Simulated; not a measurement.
GeS (Cmcm)

All numbers below come from DFT r2SCAN, scalar-relativistic, plane waves, PAW.

Cutoff 500 eV; k points 8×8×8 on the computed 4-atom cell (Γ-centred); Gaussian smearing, width 0.02 eV; no spin polarisation.

The structure is relaxed at this level of theory with its symmetry kept. This form isn't the usual stable structure of the compound.

Space group Cmcm (No. 63). a = 3.872 Å, b = 11.089 Å, c = 3.866 Å, α = 90.00°, β = 90.00°, γ = 90.00°
```json
{"atom": "Ge", "site": "4c", "symmetry": "m2m", "x": "0.0000", "y": "0.1387", "z": "0.7500"}
{"atom": "S", "site": "4c", "symmetry": "m2m", "x": "0.0000", "y": "0.3506", "z": "0.7500"}
```

| Quantity | Value |
| --- | --- |
| Space group | Cmcm (No. 63) |
| Volume per atom | 20.75 Å³ |
| Formation energy from the elements' standard states (uncorrected) | -0.180 eV/atom |
| Generalised Kohn–Sham band gap | 0.67 eV, indirect from (-0.500, -0.500, 0.348) to Y |
| Löwdin character of the top 1 eV of the valence band | S 3p 59 %, Ge 4s 21 %, Ge 4p 16 % |
| Löwdin character of the lowest 1 eV of the conduction band | Ge 4p 75 %, S 3s 9 %, S 3p 8 %, unprojected 4 % |
| Electron masses at the edge by Cartesian direction of the standard setting (m_e; degenerate bands sorted by energy; no spin-orbit coupling) | x: 3.7; y: 0.11; z: 1.2 |
| Hole masses at the edge by Cartesian direction of the standard setting (m_e; degenerate bands sorted by energy; no spin-orbit coupling) | x: 0.092; y: 0.55; z: 0.13 |
| Bader charges (e) | Ge (2 in the cell) 0.90, S (2 in the cell) -0.90 |

Each cell of GeS holds layers, and where no dispersion correction was added their binding is poorly described.

Cost: 8 runs of about 17 core-minutes in all, on Arm Neoverse V1 (shared hosts).